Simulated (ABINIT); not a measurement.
# TaSe2 (P-3m1) in ABINIT: convergence with cutoff

Aim: find how far cutoff must go before the results for TaSe2 settle, at BLYP. This setting moves, with any that are tied to it; all else stays.

Everything below comes from runs of ABINIT 10.8.3 (patched build). Logs are shortened: lines on timing, memory, paths and dates and some standing lists are left out, and cuts for length are marked. The log counts tension as positive stress, the text compression.

## Step 1: The crystal as given

The structure is trigonal, space group P-3m1 (No. 164). Conventional cell: a = 3.510 Å, b = 3.510 Å, c = 6.600 Å, α = 90.00°, β = 90.00°, γ = 120.00°. Ta (site symmetry -3m) has 6 Se at 2.60 Å as nearest neighbours. Se (site symmetry 3m) is surrounded by 3 Ta at 2.60 Å.

The cell is a database's computed one.

## Step 2: With cutoff 7.5 Ha

Contents of run.abi:

```
# Pseudopotentials
pp_dirpath "./"
pseudos "Ta.GGA_PBE-JTH.xml, Se.GGA_PBE-JTH.xml"

# Structure
acell 3*1.0 Angstrom
rprim
     3.5098476785     0.0000000000     0.0000000000
    -1.7549238393     3.0396172530     0.0000000000
     0.0000000000     0.0000000000     6.5995988500
ntypat 2
znucl 73 34
natom 3
typat 1 2 2
xred
     0.0000000000     0.0000000000     0.0000000000
     0.3333333333     0.6666666667     0.2466072700
     0.6666666667     0.3333333333     0.7533927300

# Plane-wave basis
ecut 7.5
pawecutdg 52.4
pawxcdev 0

# k points
kptopt 1
ngkpt 9 9 4
nshiftk 1
shiftk 0.0 0.0 0.0

# Exchange and correlation
ixc -106131

# Bands and occupations
nband 17
occopt 4
tsmear 0.05 eV

# SCF cycle
nstep 100
tolvrs 1.0e-9

# Output
iomode 3
prtwf 0
prtden 0
prteig 0
prtebands 0
enunit 2
```

Potentials or basis: JTH PAW PBE v2.0.

On the command line:

```bash
abinit run.abi > log 2>&1
```

run.abo:

```text
.Version 10.8.3 of ABINIT
 Symmetries : space group P-3 m 1 (#164); Bravais hP (primitive hexag.)
================================================================================
 Values of the parameters that define the memory need of the present run
     intxc =       0    ionmov =       0      iscf =      17    lmnmax =      18
     lnmax =       6     mgfft =      32  mpssoang =       3    mqgrid =    4064
     natom =       3  nloc_mem =       2    nspden =       1   nspinor =       1
    nsppol =       1      nsym =      12    n1xccc =       1    ntypat =       2
    occopt =       4   xclevel =       2
       mpw =         474          nfft =       10368          nkpt =          43
 PAW method is used; the additional fine FFT grid is defined by:
   mgfftf=        90    nfftf =    182250
================================================================================
================================================================================

--------------------------------------------------------------------------------
------------- Echo of variables that govern the present computation ------------
--------------------------------------------------------------------------------
 -outvars: echo values of preprocessed input variables --------
            acell      1.8897261259E+00  1.8897261259E+00  1.8897261259E+00 Bohr
              amu      1.80947900E+02  7.89600000E+01
             ecut      7.50000000E+00 Hartree
           enunit           2
              ixc     -106131
         kptrlatt        9    0    0      0    9    0      0    0    4
          kptrlen      4.98857375E+01
            natom           3
            nband          17
            ngfft          18      18      32
          ngfftdg          45      45      90
             nkpt          43
            nstep         100
             nsym          12
           ntypat           2
           occopt           4
        pawecutdg      5.24000000E+01 Hartree
         pawxcdev           0
           prtden           0
        prtebands           0
           prteig           0
            prtwf           0
            rprim      3.5098476785E+00  0.0000000000E+00  0.0000000000E+00
                      -1.7549238393E+00  3.0396172530E+00  0.0000000000E+00
                       0.0000000000E+00  0.0000000000E+00  6.5995988500E+00
          spgroup         164
           tolvrs      1.00000000E-09
           tsmear      1.83746611E-03 Hartree
            typat      1  2  2
           useylm           1
           xangst      0.0000000000E+00  0.0000000000E+00  0.0000000000E+00
                      -3.3333361594E-11  2.0264115020E+00  1.6275090555E+00
                       1.7549238392E+00  1.0132057510E+00  4.9720897945E+00
            xcart      0.0000000000E+00  0.0000000000E+00  0.0000000000E+00
                      -6.2990924268E-11  3.8293627572E+00  3.0755463823E+00
                       3.3163254280E+00  1.9146813786E+00  9.3958879850E+00
             xred      0.0000000000E+00  0.0000000000E+00  0.0000000000E+00
                       3.3333333333E-01  6.6666666667E-01  2.4660727000E-01
[... 144 lines left out ...]
    3     -0.00000000000000    -0.00000000000000    -0.01133588338215
 frms,max,avg= 5.3437867E-03 1.1335883E-02   0.000E+00  0.000E+00  0.000E+00 h/b

 cartesian forces (eV/Angstrom) at end:
    1     -0.00000000000000     0.00000000000000     0.00000000000000
    2      0.00000000000000     0.00000000000000     0.58291456057584
    3     -0.00000000000000    -0.00000000000000    -0.58291456057584
 frms,max,avg= 2.7478856E-01 5.8291456E-01   0.000E+00  0.000E+00  0.000E+00 e/A
 length scales=  1.889726125908  1.889726125908  1.889726125908 bohr
              =  1.000000000000  1.000000000000  1.000000000000 angstroms
 Fermi (or HOMO) energy (hartree) =   0.05360   Average Vxc (hartree)=  -0.35101
 Eigenvalues (hartree) for nkpt=  43  k points:
 kpt#   1, nband= 17, wtk=  0.00309, kpt=  0.0000  0.0000  0.0000 (reduced coord)
  -2.48129   -1.24684   -1.24684   -1.24562   -0.48584   -0.43729   -0.17731   -0.06609
  -0.06609    0.00427    0.04701    0.04701    0.05257    0.05849    0.05849    0.19413
   0.19429
      occupation numbers for kpt#   1
   2.00000    2.00000    2.00000    2.00000    2.00000    2.00000    2.00000    2.00000
   2.00000    2.00000    2.00001    2.00001    1.76418    0.00067    0.00067    0.00000
   0.00000
 prteigrs : prtvol=0 or 1, do not print more k-points.

 Fermi (or HOMO) energy (eV) =   1.45864   Average Vxc (eV)=  -9.55150
 Eigenvalues (   eV  ) for nkpt=  43  k points:
 kpt#   1, nband= 17, wtk=  0.00309, kpt=  0.0000  0.0000  0.0000 (reduced coord)
 -67.51936  -33.92820  -33.92820  -33.89499  -13.22041  -11.89934   -4.82485   -1.79842
  -1.79842    0.11621    1.27909    1.27909    1.43045    1.59154    1.59154    5.28244
   5.28679
 prteigrs : prtvol=0 or 1, do not print more k-points.

--- !EnergyTerms
iteration_state     : {dtset: 1, }
comment             : Components of total free energy in Hartree
kinetic             :  1.28112996743621E+01
hartree             :  2.33556880175102E+01
xc                  : -2.06457806263054E+01
Ewald energy        : -4.98299287856034E+01
psp_core            :  7.32933950536117E+00
local_psp           : -4.16326926195689E+01
PAW spherical_terms : -9.47775577964089E+00
internal            : -7.80898306138851E+01
'-kT*entropy'       : -3.12962507678482E-05
total_energy        : -7.80898619101359E+01
total_energy_eV     : -2.12493339433203E+03
...

--- !EnergyTermsDC
iteration_state     : {dtset: 1, }
comment             : '"Double-counting" decomposition of free energy'
band_energy         : -1.51001916896648E+01
Ewald energy        : -4.98299287856034E+01
psp_core            :  7.32933950536117E+00
xc_dc               : -3.30347387922500E+01
PAW spherical_terms :  1.25456915308976E+01
internal            : -7.80898282312594E+01
'-kT*entropy'       : -3.12962507678482E-05
total_energy_dc     : -7.80898595275102E+01
total_energy_dc_eV  : -2.12493332949748E+03
...

--- !EnergyTermsWithPAWCore
iteration_state     : {dtset: 1, }
comment             : 'Components of total free energy, including PAW core contributions'
Total energy        : -2.04668303376457E+04
Total energy DC     : -2.04668303352631E+04
Total energy (eV)   : -5.56930825548639E+05
Total energy DC (eV): -5.56930825483805E+05
...

 Cartesian components of stress tensor (hartree/bohr^3)
  sigma(1 1)= -4.27597639E-05  sigma(3 2)=  0.00000000E+00
  sigma(2 2)= -4.27597640E-05  sigma(3 1)=  0.00000000E+00
  sigma(3 3)= -3.14045409E-05  sigma(2 1)=  2.53037350E-13

-Cartesian components of stress tensor (GPa)         [Pressure=  1.1467E+00 GPa]
- sigma(1 1)= -1.25803569E+00  sigma(3 2)=  0.00000000E+00
- sigma(2 2)= -1.25803569E+00  sigma(3 1)=  0.00000000E+00
- sigma(3 3)= -9.23953492E-01  sigma(2 1)=  7.44461585E-09

== END DATASET(S) ==============================================================
================================================================================

 -outvars: echo values of variables after computation  --------
            acell      1.8897261259E+00  1.8897261259E+00  1.8897261259E+00 Bohr
           etotal     -7.8089859528E+01
            fcart     -5.4129091201E-29  3.1251445375E-29  1.1564823173E-18
                       1.8945181920E-28  7.8128613442E-29  1.1335883382E-02
                      -1.3532272800E-28 -1.0938005882E-28 -1.1335883382E-02
            rprim      3.5098476785E+00  0.0000000000E+00  0.0000000000E+00
                      -1.7549238393E+00  3.0396172530E+00  0.0000000000E+00
                       0.0000000000E+00  0.0000000000E+00  6.5995988500E+00
           strten     -4.2759763920E-05 -4.2759763972E-05 -3.1404540875E-05
                       0.0000000000E+00  0.0000000000E+00  2.5303734957E-13
           xangst      0.0000000000E+00  0.0000000000E+00  0.0000000000E+00
                      -3.3333361594E-11  2.0264115020E+00  1.6275090555E+00
                       1.7549238392E+00  1.0132057510E+00  4.9720897945E+00
             xred      0.0000000000E+00  0.0000000000E+00  0.0000000000E+00
                       3.3333333333E-01  6.6666666667E-01  2.4660727000E-01
                       6.6666666667E-01  3.3333333333E-01  7.5339273000E-01
 Calculation completed.
```

Wall time 20 s (1 thread of Arm Neoverse V1, shared host); peak memory 0.13 GiB.

Results:

```yaml
Free_energy: -2124.9333 eV
Largest_force: 0.583 eV/Å
Band_gap_on_the_k_mesh: none (metal or under the smearing width)
Valence_electrons_inside_the_program's_atomic_spheres: Ta 10.49; Se 4.05
```

## Step 3: With cutoff 9.5 Ha

run.abi: that of step 2 with these lines changed.

```diff
@@ -20,3 +20,3 @@
 # Plane-wave basis
-ecut 7.5
+ecut 9.5
 pawecutdg 52.4
```

Potentials or basis: JTH PAW PBE v2.0.

On the command line:

```bash
abinit run.abi > log 2>&1
```

It took 24 s on 1 thread of Arm Neoverse V1, shared host; peak memory 0.14 GiB.

It converged, with:

| Quantity | Value |
| --- | --- |
| Free energy | -2125.4322 eV |
| Largest force | 0.574 eV/Å |
| Band gap on the k mesh | none (metal or under the smearing width) |
| Valence electrons inside the program's atomic spheres | Ta 10.50; Se 4.05 |

## Step 4: With cutoff 11.5 Ha

run.abi: that of step 3 with these lines changed.

```diff
@@ -20,3 +20,3 @@
 # Plane-wave basis
-ecut 9.5
+ecut 11.5
 pawecutdg 52.4
```

On the command line:

```bash
abinit run.abi > log 2>&1
```

Run time: 34 s. Hardware: 1 thread of Arm Neoverse V1, shared host; peak memory 0.15 GiB.

The run converged. Its results:

* Free energy: -2125.5406 eV
* Largest force: 0.572 eV/Å
* Band gap on the k mesh: none (metal or under the smearing width)
* Valence electrons inside the program's atomic spheres: Ta 10.50; Se 4.05

## Step 5: With cutoff 13.5 Ha

run.abi: that of step 4 with these lines changed.

```diff
@@ -20,3 +20,3 @@
 # Plane-wave basis
-ecut 11.5
+ecut 13.5
 pawecutdg 52.4
```

On the command line:

```bash
abinit run.abi > log 2>&1
```

Wall time 39 s (1 thread of Arm Neoverse V1, shared host); peak memory 0.15 GiB.

The run converged. Its results:

```yaml
Free_energy: -2125.6204 eV
Largest_force: 0.569 eV/Å
Band_gap_on_the_k_mesh: none (metal or under the smearing width)
Valence_electrons_inside_the_program's_atomic_spheres: Ta 10.50; Se 4.05
```

## Step 6: With cutoff 16 Ha

run.abi: that of step 5 with these lines changed.

```diff
@@ -20,3 +20,3 @@
 # Plane-wave basis
-ecut 13.5
+ecut 16.0
 pawecutdg 52.4
```

Potentials or basis: JTH PAW PBE v2.0.

On the command line:

```bash
abinit run.abi > log 2>&1
```

Run time: 44 s. Hardware: 1 thread of Arm Neoverse V1, shared host; peak memory 0.16 GiB.

The run converged. Its results:

| Property | Result |
| --- | --- |
| Free energy | -2125.6790 eV |
| Largest force | 0.566 eV/Å |
| Band gap on the k mesh | none (metal or under the smearing width) |
| Valence electrons inside the program's atomic spheres | Ta 10.50; Se 4.05 |

## Step 7: With cutoff 19 Ha

run.abi: that of step 6 with these lines changed.

```diff
@@ -20,3 +20,3 @@
 # Plane-wave basis
-ecut 16.0
+ecut 19.0
 pawecutdg 52.4
```

On the command line:

```bash
abinit run.abi > log 2>&1
```

Wall time 65 s (1 thread of Arm Neoverse V1, shared host); peak memory 0.17 GiB.

Results (log left out):

```yaml
Free_energy: -2125.6938 eV
Pressure: 6.1 GPa
Largest_force: 0.566 eV/Å
Band_gap_on_the_k_mesh: none (metal or under the smearing width)
Valence_electrons_inside_the_program's_atomic_spheres: Ta 10.50; Se 4.05
```

## Step 8: With cutoff 22 Ha

run.abi: that of step 7 with these lines changed.

```diff
@@ -20,3 +20,3 @@
 # Plane-wave basis
-ecut 19.0
+ecut 22.0
 pawecutdg 52.4
```

On the command line:

```bash
abinit run.abi > log 2>&1
```

Wall time 70 s (1 thread of Arm Neoverse V1, shared host); peak memory 0.19 GiB.

It converged, with:

```
Free energy                                           : -2125.7047 eV
Pressure                                              : 6.1 GPa
Largest force                                         : 0.565 eV/Å
Band gap on the k mesh                                : none (metal or under the smearing width)
Valence electrons inside the program's atomic spheres : Ta 10.50; Se 4.05
```

## Step 9: With cutoff 25.5 Ha

run.abi: that of step 8 with these lines changed.

```diff
@@ -20,3 +20,3 @@
 # Plane-wave basis
-ecut 22.0
+ecut 25.5
 pawecutdg 52.4
```

Potentials or basis: JTH PAW PBE v2.0.

On the command line:

```bash
abinit run.abi > log 2>&1
```

Wall time 88 s (1 thread of Arm Neoverse V1, shared host); peak memory 0.2 GiB.

The run converged. Its results:

```
Free energy                                           : -2125.7136 eV
Pressure                                              : 6.2 GPa
Largest force                                         : 0.564 eV/Å
Band gap on the k mesh                                : none (metal or under the smearing width)
Valence electrons inside the program's atomic spheres : Ta 10.50; Se 4.05
```

## Step 10: With cutoff 30.5 Ha

run.abi: that of step 9 with these lines changed.

```diff
@@ -20,3 +20,3 @@
 # Plane-wave basis
-ecut 25.5
+ecut 30.5
 pawecutdg 52.4
```

On the command line:

```bash
abinit run.abi > log 2>&1
```

It took 2 min on 1 thread of Arm Neoverse V1, shared host; peak memory 0.23 GiB.

It converged, with:

```
Free energy                                           : -2125.7154 eV
Pressure                                              : 6.2 GPa
Largest force                                         : 0.564 eV/Å
Band gap on the k mesh                                : none (metal or under the smearing width)
Valence electrons inside the program's atomic spheres : Ta 10.50; Se 4.05
```

## Step 11: Result

```tsv
cutoff	energy less the tightest run (meV/atom)	largest force (eV/Å)	SCF cycles	CPU time (s)	peak memory (GiB)
7.5 Ha	260.70	0.583	13	20	0.13
9.5 Ha	94.41	0.574	13	24	0.14
11.5 Ha	58.26	0.572	14	34	0.15
13.5 Ha	31.67	0.569	14	39	0.15
16 Ha	12.15	0.566	14	44	0.16
19 Ha	7.23	0.566	15	65	0.17
22 Ha	3.57	0.565	14	70	0.19
25.5 Ha	0.60	0.564	15	88	0.2
30.5 Ha	0.00	0.564	15	120	0.23
```

Against the tightest run, the energy stays within 1 meV/atom from 25.5 Ha on; the largest force stays within 0.005 eV/Å from 13.5 Ha on. The tightest run that finished is the yardstick and may itself not be fully converged.

Caveats: the PAW data sets were made with another functional, which shifts forces and pressure a little; this functional lacks dispersion, which binds the layers, so the pressure and a relaxed spacing across them are unreliable.
